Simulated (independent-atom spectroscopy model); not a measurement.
Electron backscattering and penetration of Cu₃Se₂

Material: Cu₃Se₂, density 6.581 g/cm³ (from a cell in the Crystallography Open Database). Monte Carlo simulation with 6000 electron tracks, free-atom Dirac elastic cross sections and the Joy-Luo stopping power; no straggling, secondaries or channelling.

Input settings:

```yaml
task: "sem"
elements: ["Cu", "Se"]
counts: [3, 2]
density: 6.581   # g/cm^3
beam_energy: [25, 30, 50]   # keV
tilt: 45   # deg
```

Beam tilt 45° from the normal.

| beam (keV) | backscatter coefficient | mean exit energy / beam energy | depth holding 99 % of tracks (nm) | median deposition depth (nm) | radius holding 90 % of exits (nm) |
| --- | --- | --- | --- | --- | --- |
| 25 | 0.43 | 0.75 | 2000 | 560 | 1200 |
| 30 | 0.42 | 0.74 | 2600 | 760 | 1600 |
| 50 | 0.43 | 0.75 | 6300 | 1800 | 3900 |

Run: 2.5 s of CPU time on 1 thread of Intel(R) Xeon(R) Processor @ 2.60GHz (shared host), peak memory 0.87 GiB.
